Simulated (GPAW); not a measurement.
# ScF3 (Pm-3m) in GPAW: a series of runs

One crystal, ScF3, is run at these levels: rSCAN+D4, vdW-DF; tasks: equation of state.

Everything below comes from runs of GPAW 26.7.0. Logs are shortened: lines on timing, memory, paths and dates and some standing lists are left out, and cuts for length are marked. The log counts tension as positive stress, the text compression.

## Step 1: The structure

It takes space group Pm-3m (No. 221, cubic). The conventional cell has a = 4.012 Å, b = 4.012 Å, c = 4.012 Å, α = 90.00°, β = 90.00°, γ = 90.00°. Sc (site symmetry m-3m) is surrounded by 6 F at 2.01 Å. F (site symmetry 4/mmm) has 2 Sc at 2.01 Å as nearest neighbours.

## Step 2: Equation of state, rSCAN+D4

The input, run.py:

```python
from ase.calculators.mixing import SumCalculator
from ase.eos import EquationOfState
from ase.io import Trajectory, read
from ase.units import GPa
from dftd4.ase import DFTD4
from gpaw import GPAW, PW

atoms = read('ScF3.xyz')

traj = Trajectory('eos.traj', 'w')
volumes, energies = [], []
for x in [0.94, 0.96, 0.98, 1.0, 1.02, 1.04, 1.06]:
    a = atoms.copy()
    a.set_cell(atoms.cell * x**(1 / 3), scale_atoms=True)
    calc = GPAW(mode=PW(800),
                xc='MGGA_X_RSCAN+MGGA_C_RSCAN',
                kpts={'size': (6, 6, 6), 'gamma': True},
                occupations={'name': 'fermi-dirac', 'width': 0.05},
                nbands=30,
                convergence={'density': 1e-05, 'energy': 1e-05},
                maxiter=150,
                txt=f'eos-{x:.2f}.txt')
    a.calc = SumCalculator([calc, DFTD4(method='rscan')])
    energies.append(a.get_potential_energy())
    volumes.append(a.get_volume())
    p = -a.get_stress()[:3].mean() / GPa
    calc.write(f'eos-{x:.2f}.gpw')
    traj.write(a)
    print(f'{x:.2f} {volumes[-1]:10.4f} A^3 {energies[-1]:14.6f} eV {p:9.3f} GPa', flush=True)

v0, e0, B = EquationOfState(volumes, energies, eos='birchmurnaghan').fit()
print(f'V0 = {v0:.4f} A^3, E0 = {e0:.6f} eV, B0 = {B / GPa:.2f} GPa')
```

The input, ScF3.xyz:

```xyz
4
Lattice="4.0124500000 0.0000000000 0.0000000000 0.0000000000 4.0124500000 0.0000000000 0.0000000000 0.0000000000 4.0124500000" Properties=species:S:1:pos:R:3 pbc="T T T"
Sc     0.0000000000      0.0000000000      0.0000000000
F      0.0000000000      0.0000000000      2.0062250000
F      0.0000000000      2.0062250000      0.0000000000
F      2.0062250000      0.0000000000      0.0000000000
```

Potentials or basis: GPAW PAW data sets (gpaw-data 1.2.1), pw.

The run is started by

```
$ OMP_NUM_THREADS=1 python run.py
```

The program printed:

```text
__  _  _
 | _ |_)|_||  |
 |__||  | ||/\| - 26.7.0

Input parameters:
  mode=PW(ecut=800.0),
  convergence={'density': 1e-05, 'energy': 1e-05},
  kpts=MonkhorstPack(size=(6, 6, 6), gamma=True),
  maxiter=150,
  nbands=30,
  occupations=Occupations(name='fermi-dirac', width=0.05),
  xc=XC(name='MGGA_X_RSCAN+MGGA_C_RSCAN')

Diagonalizing LCAO Hamiltonian
Converting LCAO to pw mode
   .---------.
  /|         |
 * |         |
 | |         |
 | |         |
 F .---------.
 |F         /
 Sc---F----*

Atoms  # Å, Bohr magnetons
|   | symbol |        x |        y |        z |    initial magnetic moments |
|---|--------|----------|----------|----------|-----------------------------|
| 0 |     Sc | 0.000000 | 0.000000 | 0.000000 | ( 0.0000,  0.0000,  0.0000) |
| 1 |      F | 0.000000 | 0.000000 | 1.965270 | ( 0.0000,  0.0000,  0.0000) |
| 2 |      F | 0.000000 | 1.965270 | 0.000000 | ( 0.0000,  0.0000,  0.0000) |
| 3 |      F | 1.965270 | 0.000000 | 0.000000 | ( 0.0000,  0.0000,  0.0000) |

Unit cell  # Å
| periodic |        x |        y |        z |  lengths |    angles |
|----------|----------|----------|----------|----------|-----------|
|      yes | 3.930540 | 0.000000 | 0.000000 | 3.930540 | 90.000000 |
|      yes | 0.000000 | 3.930540 | 0.000000 | 3.930540 | 90.000000 |
|      yes | 0.000000 | 0.000000 | 3.930540 | 3.930540 | 90.000000 |

Number of symmetries: 48
Symmetry operations  # r_c * U_cc + t_c -> r_c
|    | kind |            matrix            |
|----|------|------------------------------|
|  0 |  E   |  1, 0, 0,  0, 1, 0,  0, 0, 1 |
|  1 |  σ   |  1, 0, 0,  0, 1, 0,  0, 0,-1 |
|  2 |  σ   |  1, 0, 0,  0, 0, 1,  0, 1, 0 |
|  3 |  C4  |  1, 0, 0,  0, 0, 1,  0,-1, 0 |
|  4 |  C4  |  1, 0, 0,  0, 0,-1,  0, 1, 0 |
|  5 |  σ   |  1, 0, 0,  0, 0,-1,  0,-1, 0 |
|  6 |  σ   |  1, 0, 0,  0,-1, 0,  0, 0, 1 |
|  7 |  C2  |  1, 0, 0,  0,-1, 0,  0, 0,-1 |
|  8 |  σ   |  0, 1, 0,  1, 0, 0,  0, 0, 1 |
|  9 |  C2  |  0, 1, 0,  1, 0, 0,  0, 0,-1 |
| 10 |  C3  |  0, 1, 0,  0, 0, 1,  1, 0, 0 |
| 11 |  S6  |  0, 1, 0,  0, 0, 1, -1, 0, 0 |
| 12 |  S6  |  0, 1, 0,  0, 0,-1,  1, 0, 0 |
| 13 |  C3  |  0, 1, 0,  0, 0,-1, -1, 0, 0 |
| 14 |  C4  |  0, 1, 0, -1, 0, 0,  0, 0, 1 |
| 15 |  S4  |  0, 1, 0, -1, 0, 0,  0, 0,-1 |
| 16 |  C3  |  0, 0, 1,  1, 0, 0,  0, 1, 0 |
| 17 |  S6  |  0, 0, 1,  1, 0, 0,  0,-1, 0 |
| 18 |  σ   |  0, 0, 1,  0, 1, 0,  1, 0, 0 |
| 19 |  C4  |  0, 0, 1,  0, 1, 0, -1, 0, 0 |
| 20 |  C2  |  0, 0, 1,  0,-1, 0,  1, 0, 0 |
| 21 |  S4  |  0, 0, 1,  0,-1, 0, -1, 0, 0 |
| 22 |  S6  |  0, 0, 1, -1, 0, 0,  0, 1, 0 |
| 23 |  C3  |  0, 0, 1, -1, 0, 0,  0,-1, 0 |
| 24 |  S6  |  0, 0,-1,  1, 0, 0,  0, 1, 0 |
| 25 |  C3  |  0, 0,-1,  1, 0, 0,  0,-1, 0 |
| 26 |  C4  |  0, 0,-1,  0, 1, 0,  1, 0, 0 |
| 27 |  σ   |  0, 0,-1,  0, 1, 0, -1, 0, 0 |
| 28 |  S4  |  0, 0,-1,  0,-1, 0,  1, 0, 0 |
| 29 |  C2  |  0, 0,-1,  0,-1, 0, -1, 0, 0 |
| 30 |  C3  |  0, 0,-1, -1, 0, 0,  0, 1, 0 |
| 31 |  S6  |  0, 0,-1, -1, 0, 0,  0,-1, 0 |
| 32 |  C4  |  0,-1, 0,  1, 0, 0,  0, 0, 1 |
| 33 |  S4  |  0,-1, 0,  1, 0, 0,  0, 0,-1 |
| 34 |  S6  |  0,-1, 0,  0, 0, 1,  1, 0, 0 |
| 35 |  C3  |  0,-1, 0,  0, 0, 1, -1, 0, 0 |
| 36 |  C3  |  0,-1, 0,  0, 0,-1,  1, 0, 0 |
| 37 |  S6  |  0,-1, 0,  0, 0,-1, -1, 0, 0 |
| 38 |  σ   |  0,-1, 0, -1, 0, 0,  0, 0, 1 |
[... 66 lines left out ...]
      lmax: 2
    cutoffs:
      filter: 2.14  # [Å]
      core: 1.08  # [Å]
    projectors
    | kind |    occ | energy [eV] | rcut [Å] |
    |------|--------|-------------|----------|
    |   3s |  2.000 |     -55.031 |    1.228 |
    |   4s |  2.000 |      -4.183 |    1.228 |
    |   3p |  6.000 |     -33.625 |    1.281 |
    |   4p |  0.000 |      -1.467 |    1.281 |
    |   3d |  1.000 |      -3.233 |    1.196 |
    |    d |        |      23.979 |    1.196 |

    Using partial waves for Sc as LCAO basis

  F:
    name:    Fluorine
    Z:       9.0
    valence: 7
    core:    2
    charge:  0.0  # [|e|]
    compensation charges:
      type: gauss
      rc: 0.20  # [Å]
      lmax: 2
    cutoffs:
      filter: 1.14  # [Å]
      core: 0.74  # [Å]
    projectors
    | kind |    occ | energy [eV] | rcut [Å] |
    |------|--------|-------------|----------|
    |   2s |  2.000 |     -29.898 |    0.635 |
    |   2p |  5.000 |     -11.110 |    0.635 |
    |    s |        |      -2.687 |    0.635 |
    |    p |        |      16.102 |    0.635 |
    |    d |        |       0.000 |    0.635 |

    Using partial waves for F as LCAO basis

Reference energy: -28931.125476  # eV

eigensolver:
  PPCG
  Converge bands: occupied
  niter=2

density mixing:
  MSR1-Mixer
  Pratt-step length: 0.05
  Maximum mixing coefficient: 0.75
  Old densities: 10
  SVD Regularization: 0.005
  Good broyden scale: 1.0
  Trust region scale: 1.0
  Backstep threshold: 4.0
  History deletion threshold: 6.0
  Fourier metric: weight=20.0, sigma=0.015

occupation numbers:
  Fermi-Dirac:
    width: 0.0500  # eV

poisson solver:
  ecut: 6400.0  # eV

xc functional:
  name: MGGA_X_RSCAN+MGGA_C_RSCAN with 2 nearest neighbor stencil

convergence criteria:
- Maximum integral of absolute [dens]ity change: 1e-05 electrons / valence electron
- Maximum [total energy] change in last 3 cyles: 1e-05 eV / valence electron
- Maximum integral of absolute [eigenst]ate change: 4e-08 eV^2 / valence electron
maximum number of iterations: 150

SCF iterations
|iter     | |      energy | eigst |  dens |
|---------|-|-------------|-------|-------|
|iter:   1| |  -64.902754 | +0.02 |       |
|iter:   2| |  -43.686513 | -1.09 | -0.98 |
|iter:   3| |  -41.895339 | -0.30 | -1.02 |
|iter:   4| |  -41.906281 | -2.06 | -1.54 |
|iter:   5| |  -41.935117 | -2.45 | -1.83 |
|iter:   6| |  -41.936209 | -3.55 | -2.70 |
|iter:   7| |  -41.936268 | -5.04 | -3.31 |
|iter:   8| |  -41.936273c| -6.04 | -3.87 |
|iter:   9| |  -41.936273c| -7.71c| -5.11c|

Converged in 9 steps
Energy contributions relative to reference atoms: (reference = -28931.125476)

Energy contributions:
  Kinetic:          40.120462
  Coulomb:         -40.671496
  Zero:              0.175817
  External:          0.000000
  Xc:              -41.561057
  Entropy:          -0.000000
  Spinorbit:         0.000000
  ----------------------------
  Free energy:     -41.936273
  Extrapolated:    -41.936273

dipole moment: (-34.085442, -34.085442, -34.085442)  # |e|*Ang

Fermi level: -0.744
Eigenvalues  # (at kpt = [0.000, 0.000, 0.000])
| band index |      eig [eV] | occ [0-2] |
|------------|---------------|-----------|
|          0 |       -49.626 |     2.000 |
|        ... |               |           |
|          8 |        -4.246 |     2.000 |
|          9 |        -4.246 |     2.000 |
|         10 |        -3.179 |     2.000 |
|         11 |        -3.179 |     2.000 |
|         12 |        -3.179 |     2.000 |
|         13 |        -3.065 |     2.000 |
[... 8 lines left out ...]
|         22 |        14.920 |     0.000 |
|         23 |        14.920 |     0.000 |
|        ... |               |           |
|         29 |        21.239 |     0.000 |

Gap: 7.358 eV
Transition (v -> c):
  (s=0, k=19, n=15, [0.50, 0.50, 0.50]) -> (s=0, k=0, n=16, [0.00, 0.00, 0.00])
Direct/indirect transitions are different
Direct gap: 7.889 eV
Transition at: (s=0, k=0, n=15, [0.00, 0.00, 0.00])

Stress tensor  # eV/Ang^3
|         x |         y |         z |
|-----------|-----------|-----------|
| -0.038957 |  0.000000 |  0.000000 |
|  0.000000 | -0.038957 |  0.000000 |
|  0.000000 |  0.000000 | -0.038957 |

# Writing to eos-0.94.gpw (mode='')
```

stdout:

```text
0.94    60.7235 A^3     -42.146913 eV     5.670 GPa
0.96    62.0155 A^3     -42.196197 eV     3.061 GPa
0.98    63.3075 A^3     -42.226158 eV     0.717 GPa
1.00    64.5995 A^3     -42.237823 eV    -1.390 GPa
1.02    65.8915 A^3     -42.232343 eV    -3.279 GPa
1.04    67.1834 A^3     -42.213372 eV    -4.979 GPa
1.06    68.4754 A^3     -42.180249 eV    -6.502 GPa
V0 = 64.8466 A^3, E0 = -42.237846 eV, B0 = 99.60 GPa
```

eos-0.98.txt:

```text
SCF iterations
|iter     | |      energy | eigst |  dens |
|---------|-|-------------|-------|-------|
|iter:   1| |  -64.888841 | -0.00 |       |
|iter:   2| |  -43.805784 | -1.10 | -0.98 |
|iter:   3| |  -41.974251 | -0.30 | -1.02 |
|iter:   4| |  -41.990984 | -2.03 | -1.53 |
|iter:   5| |  -42.023056 | -2.42 | -1.82 |
[... 49 lines left out ...]
  (s=0, k=19, n=15, [0.50, 0.50, 0.50]) -> (s=0, k=0, n=16, [0.00, 0.00, 0.00])
Direct/indirect transitions are different
Direct gap: 7.660 eV
Transition at: (s=0, k=0, n=15, [0.00, 0.00, 0.00])

Stress tensor  # eV/Ang^3
|         x |         y |         z |
|-----------|-----------|-----------|
| -0.007778 |  0.000000 |  0.000000 |
|  0.000000 | -0.007778 |  0.000000 |
|  0.000000 |  0.000000 | -0.007778 |

# Writing to eos-0.98.gpw (mode='')
```

Wall time 9 min (1 thread of Arm Neoverse V2, shared host); peak memory 0.82 GiB.

Results:

* Equilibrium volume: 16.21 Å³/atom (rough: see the caveat)
* Bulk modulus: 100 GPa (rough)

Energy against volume, from the lowest point:
```csv
volume (Å³/atom),energy (meV/atom)
15.181,22.73
15.504,10.41
15.827,2.92
16.150,0.00
16.473,1.37
16.796,6.11
17.119,14.39
```

Caveat: the PAW data sets were made with another functional, which shifts forces and pressure a little.

## Step 3: Equation of state, vdW-DF

The input, run.py:

```python
from ase.eos import EquationOfState
from ase.io import Trajectory, read
from ase.units import GPa
from gpaw import GPAW, PW

atoms = read('ScF3.xyz')

traj = Trajectory('eos.traj', 'w')
volumes, energies = [], []
for x in [0.94, 0.96, 0.98, 1.0, 1.02, 1.04, 1.06]:
    a = atoms.copy()
    a.set_cell(atoms.cell * x**(1 / 3), scale_atoms=True)
    calc = GPAW(mode=PW(800),
                xc={'name': 'vdW-DF', 'backend': 'libvdwxc'},
                kpts={'size': (6, 6, 6), 'gamma': True},
                occupations={'name': 'fermi-dirac', 'width': 0.05},
                nbands=30,
                convergence={'density': 1e-05, 'energy': 1e-05},
                maxiter=150,
                txt=f'eos-{x:.2f}.txt')
    a.calc = calc
    energies.append(a.get_potential_energy(force_consistent=True))
    volumes.append(a.get_volume())
    calc.write(f'eos-{x:.2f}.gpw')
    traj.write(a)
    print(f'{x:.2f} {volumes[-1]:10.4f} A^3 {energies[-1]:14.6f} eV', flush=True)

v0, e0, B = EquationOfState(volumes, energies, eos='birchmurnaghan').fit()
print(f'V0 = {v0:.4f} A^3, E0 = {e0:.6f} eV, B0 = {B / GPa:.2f} GPa')
```

ScF3.xyz is that of step 2.

Potentials or basis: GPAW PAW data sets (gpaw-data 1.2.1), pw.

The run is started by

```
$ OMP_NUM_THREADS=1 python run.py
```

Run time: 3.5 min. Hardware: 1 thread of Arm Neoverse V2, shared host; peak memory 0.47 GiB.

It converged, with:

* Equilibrium volume: 17.24 Å³/atom (rough: see the caveat)
* Bulk modulus: 85 GPa (rough)

Energy against volume, from the lowest point:
```csv
volume (Å³/atom),energy (meV/atom)
15.181,81.99
15.504,56.21
15.827,35.81
16.150,20.41
16.473,9.79
16.796,3.01
17.119,0.00
```

Caveat: the minimum lies near or beyond the end of the volumes run; the PAW data sets were made with another functional, which shifts forces and pressure a little.
